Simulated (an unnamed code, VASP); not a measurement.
# Al36N37 (start site: N_i (6-fold void)): VASP beside the unnamed code

Aim: how closely do two programs agree when they are given the same cell, functional and k mesh? The cell is taken from a series of runs on this material, whose earlier steps may have relaxed, scaled, displaced or heated it; both programs get it as it stands.

Main program and level: unnamed code; plane waves, with VASP 6.6.1 beside it; PBEsol.

**1. The starting structure**

The cell holds 73 atoms: 36 Al and 37 N. Its edges and angles: a = 9.320 Å, b = 9.320 Å, c = 9.956 Å, α = 90.0°, β = 90.0°, γ = 120.0°. It derives from AlN (AlN (P6_3mc)). Nearest the centre at fractional (0.768, 0.717, 0.095): N73 at 1.23 Å, Al33 at 1.82 Å, N66 at 1.85 Å, Al36 at 1.89 Å, Al32 at 1.94 Å, N70 at 1.97 Å, N71 at 2.41 Å, N59 at 2.77 Å. The cell carries charge +1.

Coordinates:

```xyz
73
Lattice="9.3196 0.0000 0.0000 -4.6598 8.0710 0.0000 0.0000 0.0000 9.9565" Properties=species:S:1:pos:R:3 pbc="T T T"
Al    1.5233    0.9219    2.5112
Al   -0.0098    1.8020    5.0157
Al    1.5536    0.9039    7.4654
Al   -0.0198    1.8130    0.0310
Al   -0.0262    3.5948    2.5150
Al   -1.5681    4.4830    4.9983
Al   -0.0196    3.5853    7.4947
Al   -1.5897    4.4906    0.0199
Al   -1.5702    6.2726    2.5028
Al   -3.0800    7.1986    4.9242
Al   -1.5411    6.2803    7.4627
Al   -2.9276    7.3484    0.0469
Al    4.6446    0.8970    2.5192
Al    3.0974    1.7831    4.9942
Al    4.6573    0.8882    7.4858
Al    3.0924    1.7801    0.0211
Al    3.0524    3.5729    2.5283
Al    1.5298    4.4740    5.0196
Al    3.0851    3.5599    7.4635
Al    1.5227    4.4688    0.0194
Al    1.4951    6.2628    2.5704
Al   -0.0103    7.1730    5.0142
Al    1.5774    6.2688    7.4877
Al   -0.0008    7.1769    0.0262
Al    7.7396    0.9421    2.5747
Al    6.2003    1.7890    5.0258
Al    7.7788    0.8647    7.4937
Al    6.2064    1.7879    0.0215
Al    6.2081    3.5807    2.5172
Al    4.6422    4.4365    4.9459
Al    6.2012    3.5727    7.4814
Al    4.5599    4.2190    0.0753
Al    4.6214    6.2837    2.5025
Al    3.0858    7.1774    4.9754
Al    4.7563    6.2238    7.1398
Al    2.9005    7.2827    0.2323
N     1.5345    0.9172    4.3856
N    -0.0283    1.8014    1.9243
N     1.5466    0.9708    9.3746
N    -0.0035    1.7894    6.9111
N    -0.0204    3.5895    4.4121
N    -1.5789    4.4876    1.9106
N    -0.0451    3.5983    9.3902
N    -1.5706    4.4825    6.8996
N    -1.5508    6.2728    4.3840
N    -3.1353    7.1853    1.8985
N    -1.5357    6.2898    9.3739
N    -3.0352    7.2134    6.7926
N     4.6516    0.8933    4.4120
N     3.0923    1.7879    1.9132
N     4.6486    0.8928    9.3924
N     3.1109    1.7768    6.8821
N     3.0706    3.5756    4.4027
N     1.5302    4.4883    1.9179
N     3.0285    3.5076    9.3548
N     1.5420    4.4734    6.9129
N     1.5279    6.2641    4.4442
N    -0.0213    7.1738    1.9163
N     1.5401    6.2782    9.3994
N     0.0233    7.1654    6.9074
N     7.7536    0.9123    4.4484
N     6.1949    1.7962    1.9161
N     7.7587    0.8787    9.4077
N     6.2233    1.7714    6.9208
N     6.2071    3.5729    4.3998
N     4.6281    4.4627    1.9398
N     6.1731    3.5751    9.3877
N     4.6461    4.4126    6.8348
N     4.6584    6.2671    4.4216
N     3.0324    7.2122    2.0641
N     5.1709    6.3760    8.9928
N     3.1474    7.1418    6.8902
N     4.2157    6.0320    9.7683
```

**2. VASP: single point, PBEsol, pair 1**

A single point takes one fixed geometry, so differences don't come from the geometry; what else differs is listed under the comparison.

Lines of VASP's logs that name or quote its potential files are left out.

Input file INCAR:

```
SYSTEM = Al36N37
PREC = Accurate
ENCUT = 520
EDIFF = 1E-06
NELM = 120
ISMEAR = -1
SIGMA = 0.01
LREAL = Auto
ALGO = Normal
GGA = PS
NELECT = 292
NBANDS = 200
LORBIT = 11
LWAVE = .FALSE.
LCHARG = .FALSE.
ISIF = 2
ISYM = 0
LASPH = .TRUE.
GGA_COMPAT = .FALSE.
NCORE = 2
```

Input file POSCAR:

```
Al36N37
1.0
    9.3195655359      0.0000000860      0.0000000000
   -4.6597828424      8.0709804634      0.0000000000
    0.0000000000      0.0000000000      9.9564777190
Al N
36 37
Direct
    0.2205657138      0.1142179874      0.2522180071
    0.1105855448      0.2232733022      0.5037618607
    0.2227026878      0.1119945212      0.7498062627
    0.1101834611      0.2246264597      0.0031094819
    0.2198850364      0.4453964692      0.2525979461
    0.1094630159      0.5554517815      0.5020124558
    0.2200077177      0.4442201170      0.7527439683
    0.1076180450      0.5563854116      0.0020030585
    0.2201057568      0.7771763240      0.2513720413
    0.1154715618      0.8919172495      0.4945733014
    0.2237072312      0.7781350361      0.7495352319
    0.1410949806      0.9104702349      0.0047131210
    0.5539369223      0.1111348952      0.2530174823
    0.4428162073      0.2209326666      0.5016005275
    0.5547519030      0.1100451812      0.7518561759
    0.4420977317      0.2205548666      0.0021147784
    0.5488730015      0.4426855550      0.2539346248
    0.4413073561      0.5543257209      0.5041572499
    0.5515665243      0.4410711567      0.7496126218
    0.4402286714      0.5536860111      0.0019532600
    0.5484033110      0.7759596004      0.2581655282
    0.4432622511      0.8887358908      0.5036082073
    0.5576052450      0.7767072242      0.7520452232
    0.4445222587      0.8892184241      0.0026321180
    0.8888333948      0.1167322144      0.2585942016
    0.7761327642      0.2216617143      0.5047755417
    0.8882388408      0.1071324400      0.7526448612
    0.7767177839      0.2215280743      0.0021603742
    0.8879588566      0.4436491204      0.2528243128
    0.7729524810      0.5496888620      0.4967557863
    0.8867286195      0.4426550414      0.7514070769
    0.7506528055      0.5227376518      0.0075654320
    0.8851571870      0.7785599919      0.2513393371
    0.7757512237      0.8892817416      0.4997106863
    0.8959227403      0.7711368394      0.7170973358
    0.7623918441      0.9023374015      0.0233344347
    0.2214746775      0.1136438152      0.4404720943
    0.1085588159      0.2231915630      0.1932667010
    0.2260913401      0.1202847000      0.9415561959
    0.1104744550      0.2217105918      0.6941326267
    0.2201807338      0.4447440813      0.4431386826
    0.1085856266      0.5560105678      0.1918919562
    0.2180713784      0.4458262351      0.9431201959
    0.1091626410      0.5553897067      0.6929716594
    0.2221989174      0.7772023326      0.4403206274
    0.1087113042      0.8902673731      0.1906842399
    0.2248776908      0.7793146606      0.9414893355
    0.1211871017      0.8937452167      0.6822322516
    0.5544585335      0.1106805690      0.4431290809
    0.4425706845      0.2215166034      0.1921534279
    0.5541106285      0.1106134442      0.9433492760
    0.4438779883      0.2201425547      0.6912188261
    0.5509904843      0.4430249890      0.4421932130
    0.4422440222      0.5561083312      0.1926276482
    0.5422641099      0.4345947731      0.9395698658
    0.4425885329      0.5542524403      0.6943156753
    0.5520122540      0.7761309615      0.4463644320
    0.4421361142      0.8888432058      0.1924655574
    0.5541944633      0.7778783483      0.9440521541
    0.4463977496      0.8877922179      0.6937544035
    0.8884930897      0.1130354570      0.4467852698
    0.7759968591      0.2225531259      0.1924451510
    0.8869481687      0.1088680950      0.9448786320
    0.7775021045      0.2194723702      0.6951073210
    0.8873720092      0.4426906833      0.4419050845
    0.7730702638      0.5529302943      0.1948267700
    0.8838611319      0.4429594415      0.9428757262
    0.7718958899      0.5467295213      0.6864674195
    0.8880965462      0.7764981904      0.4440974369
    0.7721761364      0.8936003840      0.2073126855
    0.9498421394      0.7899870627      0.9032143914
    0.7801614746      0.8848741549      0.6920367688
    0.8260374236      0.7473653334      0.9810953795
```

Input file KPOINTS:

```
Points of the shifted mesh
1
Reciprocal
 0.2500000000  0.2500000000  0.2500000000 1
```

The projector-augmented-wave data sets are Al and N (PBE family, release 64).

Launch:

```console
$ mpirun -np 8 vasp_std
```

Numbers of over 12 decimals in the logs are rounded to 6 here.

Output:

```text
[banner, memory and clock lines left out]
running    8 mpi-ranks, on    1 nodes
[...]
|                                                                             |
|               ----> ADVICE to this user running VASP <----                  |
|                                                                             |
|     You enforced a specific xc type in the INCAR file but a different       |
|     [... a line on the potential file left out ...]
|     I HOPE YOU KNOW WHAT YOU ARE DOING!                                     |
|                                                                             |

 LDA part: xc-table for (Slater+PW92), standard interpolation
 POSCAR, INCAR and KPOINTS ok, starting setup
[...]
entering main loop
       N       E                     dE             d eps       ncg     rms          rms(c)
DAV:   1     0.121570613585E+04    0.12157E+04   -0.13625E+05   400   0.133E+03
DAV:   2    -0.520621681388E+03   -0.17363E+04   -0.16645E+04   504   0.272E+02
DAV:   3    -0.652792504804E+03   -0.13217E+03   -0.13102E+03   480   0.776E+01
DAV:   4    -0.654834370846E+03   -0.20419E+01   -0.20351E+01   480   0.105E+01
DAV:   5    -0.654873222373E+03   -0.38852E-01   -0.38809E-01   488   0.140E+00BRMIX: very serious problems
 the old and the new charge density differ
 old charge density:   293.00000 new  292.00000
    0.500E+01
DAV:   6    -0.576853003180E+03    0.78020E+02   -0.30111E+02   464   0.323E+01    0.185E+01
DAV:   7    -0.576356647458E+03    0.49636E+00   -0.12323E+01   456   0.701E+00    0.130E+01
DAV:   8    -0.576431472646E+03   -0.74825E-01   -0.10473E+01   480   0.329E+00    0.865E+00
DAV:   9    -0.575794106011E+03    0.63737E+00   -0.14169E+00   480   0.236E+00    0.397E+00
[...]
DAV:  18    -0.575625595129E+03   -0.39451E-05   -0.15691E-04   472   0.175E-02    0.433E-02
DAV:  19    -0.575625601185E+03   -0.60561E-05   -0.18928E-05   456   0.945E-03    0.201E-02
DAV:  20    -0.575625600747E+03    0.43804E-06   -0.40335E-06   328   0.394E-03
   1 F= -.57562560E+03 E0= -.57561859E+03  d E =-.140259E-01
```

From OUTCAR (step 2):

```text
  FREE ENERGIE OF THE ION-ELECTRON SYSTEM (eV)
  ---------------------------------------------------
  free  energy   TOTEN  =      -575.6256007473 eV

  energy  without entropy=     -575.6115748902  energy(sigma->0) =     -575.61858782
```

The cell is charged against a uniform background.

The run ends at a pressure of 2.09 GPa, with forces up to 0.49 eV/Å.

**3. The unnamed code: single point, PBEsol, pair 1**

The unnamed code runs on its PAW soft_1 files.

The same cell, functional, mesh and smearing now go to the unnamed code.

Input file input.yaml:

```yaml
crystal:
  checkpoint: "../qp1.relax.run"
  host: checkpoint
total_charge: 1
basis:
  ecutwfc: 420
  xc_grid: 2
hamiltonian:
  xc: pbesol
  pseudopotentials: { kind: paw, paw: { folder: soft_1 }, xc_functional: pbe }
kpoints:
  mp_grid: { grid: [1, 1, 1], shift: [0.25, 0.25, 0.25] }
scf:
  occupations: { method: fermi_dirac, width: 0.01 }
  max_iter: 80
output:
  forces: true
  eigenvalues: true
  charged_corrections:
    epsilon: [4.49, 4.49, 4.72]
    static_epsilon: [8.15, 8.15, 9.65]
    defect_position: [0.768304, 0.717485, 0.095]
  eigenstates: { localisation: true }
  populations: true
checkpoint:
  write: "../qp1.pbesol.run"
  compress: false
  write_wavefunctions: false
  write_every: 100000
```

Launch:

```console
$ dft run input.yaml --threads 4 --pin off --max-ram 15073MiB --backend cpu --events-out ev --progress --plain --runs-dir out
```

Output:

```text
crystal.checkpoint: the structure is that of <dir>, a `relax` run, at its step 22: its result, under r2scan at a charge of 1 e; 73 atoms read, 0 with a starting moment; this deck's functional is pbesol; no density is read with it (checkpoint.read); crystal.structure_sha256 for this input is
Engine: dft, aarch64-unknown-linux-gnu
Pseudopotentials: kind: paw
Pseudopotential: Al, paw, valence charge 3, recommended cutoff 420 eV (normal), soft_1/Al.paw
Pseudopotential: N, paw, valence charge 5, recommended cutoff 420 eV (normal), soft_1/N.paw
Functional definition: PBEsol
  exchange = pbesol_x
  correlation = pbesol_c
Crystal: 73 atoms, lattice volume = 748.907 Å³
Basis set: ecut = 420 eV, 14685 PW (Γ), exchange–correlation on 128×128×144 points (8 copies of the dense FFT grid, shifted against one another)
Bands: 219, of which v1, the nominal top of the filled ones, is band 146 counted from 1 (145 counted from 0)
Symmetry: 1 space group operations
Space group: P1 (ITA 1), of the structure as read, at distance tolerance 9.1e-5 Å
k-points: 1
Non-local potential: Al, projectors of the file, l = 0: 2, l = 1: 2, l = 2: 1
Non-local potential: N, projectors of the file, l = 0: 2, l = 1: 2, l = 2: 1
PAW form: soft (Blöchl's): semilocal exchange-correlation on the pseudo side does not see the compensation charge
PAW frozen core: Al, regenerated for the run's functional, and the local potential with it (the file was generated under x = pbe(κ = 0.804, μ = 0.219515), c = pbe(β = 0.066725))
PAW frozen core: N, regenerated for the run's functional, and the local potential with it (the file was generated under x = pbe(κ = 0.804, μ = 0.219515), c = pbe(β = 0.066725))
PAW one-centre angular grid: Al, 110 points (default); XC on 64 Gauss nodes
PAW one-centre angular grid: N, 110 points (default); XC on 64 Gauss nodes
Initial density: superposition of atomic densities (chi_scale 0.1, normalization cell, long waves kept (reshape's long-wave potential 0.22 eV rms))
Initial wavefunctions: pseudopotential atomic-orbital guess
Functional: x = pbesol(κ = 0.804, μ = 0.123457), c = pbesol(β = 0.046)
SCF iter   1: F=—  HF=-33051.795081 eV  |F-HF|=—  |Δ(HF+E_count)|=         —  Δρ=1.38e-1  dr2=1.75e2  ethr=3.10e-3  ⟨swp⟩=6.0  Hψ=853  notcnv=0  defer=43
preconditioner: auto → Resta (q_TF=auto, 2.332 Å⁻¹)  ε∞=3.6  [insulator: Δε(μ)=0.426 eV  Ē_g=14.277 eV  σ=0.010 eV  W_gap=1.00  n_scr=156 (ndim 8)  ℏωp=23.2 eV  f_vac=0.000  D(μ)=0.00/eV (n_scr^D=0)  ε∞_Penn≈3.6]
SCF iter   2: F=—  HF=-33005.339425 eV  |F-HF|=—  |Δ(HF+E_count)|=    4.65e1  Δρ=5.21e-2  dr2=2.55e1  ethr=3.10e-3  ⟨swp⟩=3.0  Hψ=410  notcnv=0  defer=66
SCF iter   3: F=—  HF=-32997.881502 eV  |F-HF|=—  |Δ(HF+E_count)|=    7.46e0  Δρ=2.90e-2  dr2=3.18e0  ethr=3.10e-3  ⟨swp⟩=2.0  Hψ=374  notcnv=0  defer=66
SCF iter   4: F=—  HF=-32997.995833 eV  |F-HF|=—  |Δ(HF+E_count)|=   1.14e-1  Δρ=2.19e-2  dr2=1.38e0  ethr=1.09e-3  ⟨swp⟩=4.0  Hψ=411  notcnv=0  defer=64
SCF iter   5: F=—  HF=-32997.769475 eV  |F-HF|=—  |Δ(HF+E_count)|=   2.26e-1  Δρ=1.39e-2  dr2=5.74e-1  ethr=4.71e-4  ⟨swp⟩=2.0  Hψ=302  notcnv=0  defer=64
SCF iter   6: F=—  HF=-32997.654319 eV  |F-HF|=—  |Δ(HF+E_count)|=   1.15e-1  Δρ=9.09e-3  dr2=2.75e-1  ethr=1.96e-4  ⟨swp⟩=2.0  Hψ=406  notcnv=0  defer=64
SCF iter   7: F=—  HF=-32997.601742 eV  |F-HF|=—  |Δ(HF+E_count)|=   5.26e-2  Δρ=5.46e-3  dr2=9.43e-2  ethr=9.41e-5  ⟨swp⟩=2.0  Hψ=302  notcnv=0  defer=64
SCF iter   8: F=—  HF=-32997.590671 eV  |F-HF|=—  |Δ(HF+E_count)|=   1.11e-2  Δρ=8.09e-3  dr2=2.13e-1  ethr=3.23e-5  ⟨swp⟩=3.0  Hψ=312  notcnv=0  defer=64  recentre
SCF iter   9: F=—  HF=-32997.590190 eV  |F-HF|=—  |Δ(HF+E_count)|=   4.81e-4  Δρ=4.66e-3  dr2=6.98e-2  ethr=3.23e-5  ⟨swp⟩=2.0  Hψ=192  notcnv=0  defer=64
SCF iter  10: F=—  HF=-32997.585123 eV  |F-HF|=—  |Δ(HF+E_count)|=   5.07e-3  Δρ=1.76e-3  dr2=1.00e-2  ethr=2.39e-5  ⟨swp⟩=1.0  Hψ=155  notcnv=0  defer=64
SCF iter  11: F=—  HF=-32997.584730 eV  |F-HF|=—  |Δ(HF+E_count)|=   3.93e-4  Δρ=6.23e-4  dr2=1.28e-3  ethr=3.43e-6  ⟨swp⟩=1.0  Hψ=155  notcnv=0  defer=64
SCF iter  12: F=—  HF=-32997.584703 eV  |F-HF|=—  |Δ(HF+E_count)|=   2.73e-5  Δρ=4.26e-4  dr2=5.97e-4  ethr=4.37e-7  ⟨swp⟩=2.0  Hψ=156  notcnv=0  defer=64
SCF iter  13: F=—  HF=-32997.584649 eV  |F-HF|=—  |Δ(HF+E_count)|=   5.37e-5  Δρ=1.99e-4  dr2=1.35e-4  ethr=2.05e-7  ⟨swp⟩=1.0  Hψ=155  notcnv=0  defer=64
SCF iter  14: F=—  HF=-32997.584655 eV  |F-HF|=—  |Δ(HF+E_count)|=   5.06e-6  Δρ=7.30e-5  dr2=1.77e-5  ethr=4.62e-8  ⟨swp⟩=1.0  Hψ=155  notcnv=0  defer=64
SCF iter  15: F=—  HF=-32997.585811 eV  |F-HF|=—  |Δ(HF+E_count)|=   1.16e-3  Δρ=9.95e-6  dr2=3.73e-7  ethr=6.07e-9  ⟨swp⟩=2.0  Hψ=327  notcnv=0  defer=64
SCF iter  16: F=-32997.585811 eV  HF=-32997.585811 eV  |F-HF|=2.11e-8  |Δ(HF+E_count)|=   1.39e-8  Δρ=3.63e-6  dr2=5.24e-8  ethr=3.42e-11  ⟨swp⟩=17.0  Hψ=1350  notcnv=0
[...]
E_paw        = -21018.949256  (= ΣΔE_a)
  E_vpaw       = -891.305492  (= ΣTr[D̂ρ^β])
  E_aug_tail   = 0.031557  (compensation charges beyond the density's cutoff)
  E_ewald      = -10872.243701
  E_core_change = 1.728662  (= ΣΔE_core)
  E_smearing   = -0.014033  (= −TS)
  E_closure    = 0.000000  (closes the sum)
  E_deformation_potential = 17.387819  (in the stress; not in F)
  Σ components = -32997.585811   (vs F -32997.585811, Δ=0.00e0)
--- Forces (eV/Å), atoms counted from 1 ---
  atom   1  Al     0.00162120    -0.01169302    -0.01580220
  atom   2  Al     0.01130697    -0.00276249    -0.00858581
  atom   3  N     -0.01155062     0.03033656     0.01617520
  atom   4  N      0.00426896    -0.01228677    -0.00915398
  atom   5  Al    -0.02067339    -0.04210633    -0.02999893
  atom   6  Al    -0.04322705     0.01605373     0.00507494
  atom   7  N     -0.09636172     0.05172199    -0.07312513
  atom   8  N      0.00572895     0.00866538     0.02108458
  atom   9  Al    -0.00959560     0.01259570    -0.00532495
  atom  10  Al    -0.01168512     0.00938992    -0.00149859
  atom  11  N     -0.00095105    -0.00191217     0.00244059
  atom  12  N      0.01792665    -0.01438892     0.00836259
  atom  13  Al    -0.01027083     0.00637965    -0.01507888
  atom  14  Al    -0.02291665     0.04110276    -0.01221481
  atom  15  N      0.01253072    -0.01411714     0.00365514
  atom  16  N      0.00567449    -0.01385272     0.00887628
  atom  17  Al    -0.01496819     0.00806115    -0.03073949
  atom  18  Al    -0.00106281    -0.00919132    -0.02748401
  atom  19  N      0.01870757    -0.01428630     0.00810183
  atom  20  N     -0.01701548     0.00080675     0.03643150
  atom  21  Al    -0.02520452     0.00518690     0.02326760
  atom  22  Al     0.13436517    -0.15664817     0.10175614
  atom  23  N      0.07896311    -0.02338998    -0.01512255
  atom  24  N      0.08187445     0.03215189    -0.00595784
[...]
atom  66  Al     0.00519531    -0.00225943     0.01063134
  atom  67  N     -0.00519140    -0.00045030     0.01399772
  atom  68  N      0.05826740    -0.02530849     0.06277475
  atom  69  Al    -0.05217777     0.17600027     0.01025651
  atom  70  Al    -0.10650207    -0.02762561    -0.14642585
  atom  71  N      0.07339650     0.02558496    -0.26668229
  atom  72  N     -0.03380837    -0.00004600    -0.00643634
  atom  73  N     -0.17981784     0.02904834     0.19391859
  max |Σ_I F_I| component: 1.76e-4 eV/Å
--- Charged-cell corrections in eV (Makov–Payne, q = +1.000 e, ε = [4.490, 4.490, 4.720] of the electrons, [8.150, 8.150, 9.650] with the ions) ---
  F (periodic)     = -32997.585811  (uncorrected; the corrections below are reported, never added to it)
  E_corr1          = +0.494583  (monopole, q²α_M/2ε̄L, of the cell on which ε is isotropic)
  F Makov-Payne    = n/a  (the rows are of the electrons' constant alone; dft place-levels tells what screens the charge)
  no potential alignment in this run, which stands beside a crystal: run the host's input off dft write-host-input, and read the two finished runs by dft place-levels (neither reads a slab, a wire or a sheet, whose cell leaves a vacuum)
--- Band table (eV) ---
  k-point 0: bands = [... 142 lower, 6.7802, 6.8279, 6.9258, 8.4465, 8.4879, 12.0987, 12.3307, 12.4698, ... 69 higher]
--- Löwdin populations: 73 sites ---
  site symbol       q [e]
     0     Al      1.9375
     1     Al      1.9286
     2      N      5.9936
     3      N      5.9878
     4     Al      1.9183
     5     Al      1.9234
     6      N      6.0016
     7      N      5.9897
     8     Al      1.9357
     9     Al      1.9308
    10      N      5.9882
    11      N      5.9893
    12     Al      1.9318
    13     Al      1.9226
    14      N      5.9919
    15      N      5.9855
    16     Al      1.9361
    17     Al      1.9373
    18      N      5.9903
    19      N      5.9784
    20     Al      1.9259
    21     Al      1.9163
    22      N      5.9649
    23      N      5.9905
[...]
65     Al      1.9286
    66      N      5.9777
    67      N      6.0014
    68     Al      1.9317
    69     Al      1.9204
    70      N      5.3513
    71      N      5.9839
    72      N      5.3470
  spilling = 0.007764 (of n_electrons = 292.000000)
```

Elapsed: 17 s, on 4 threads of Arm Neoverse V1, shared host; peak memory 1.2 GiB.

The column dr2 measures how far the density is from self-consistency, as an energy; F and HF (Harris–Foulkes) agree once it is small.

[end of part 1 of 3]

[Lines on the potential files, build, host, timing and source positions are cut from VASP's logs without a mark.]

[Logs are printed without paths, hosts, clocks, repeated set-up lines and the standing remarks that a program may print on its own settings, such as how far it seeks lower states.]

[Hosts, paths, dates, database ids (printed as entryN), source tags and the programs' standing remarks are cut or masked in the printed files.]

[VASP runs that did not converge can be left out without a line of their own.]
